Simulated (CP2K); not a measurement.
Runs of CP2K 2026.2 on GaAs. It takes space group Pmm2 (No. 25, orthorhombic). Conventional cell: a = 2.675 Å, b = 5.269 Å, c = 2.822 Å, α = 90.00°, β = 90.00°, γ = 90.00°. As (site symmetry mm2) has 4 As at 2.68 to 2.82 Å and 2 Ga at 2.82 Å as nearest neighbours. Around Ga (site symmetry mm2) lie 4 Ga at 2.68 to 2.82 Å and 2 As at 2.82 Å. Measurements of this composition are mostly on another form, of space group No. 216.

```tsv
level	cutoff of the non-local correlation (Ry)	gap on the mesh (eV)	pressure (GPa)
M06-L	-	none	-
OLYP	-	none	(b)
BEEF-vdW	300	none	2.0
LDA	-	none	-3.1
BLYP	-	none	6.2
PBE	-	none	(a)
PBEsol	-	none	-2.3
```

Alike in all rows: task band structure; potentials or basis POTENTIAL_UZH As GTH-PBE-q5, Ga GTH-PBE-q13; TZVP-MOLOPT-PBE-GTH basis; no spin polarisation; cell as given; k mesh 10 × 5 × 9; smearing fermi-dirac 0.05 eV.

Task: Fill in the values left out.

Result: (a) 0.4; (b) -0.9.

Caveats: the basis of atomic orbitals isn't converged, which shifts pressures, moduli and gaps; the potentials were made for another functional, which shifts forces and pressure (some runs).

A k mesh can miss the band edges, and the runs leave out spin-orbit coupling on As, Ga.

A gap of «none» marks a metal or a gap under the smearing width.

Wall time of the runs with 2 atoms in the input: LDA band structure, 29 s; PBE band structure, 30 s; PBEsol band structure, 30 s; BLYP band structure, 30 s; BEEF-vdW band structure, 33 s; OLYP band structure, 41 s; M06-L band structure, 71 s. They ran on one thread of Arm Neoverse V2. This isn't a like-for-like benchmark. The hosts were shared, so the times are rough.
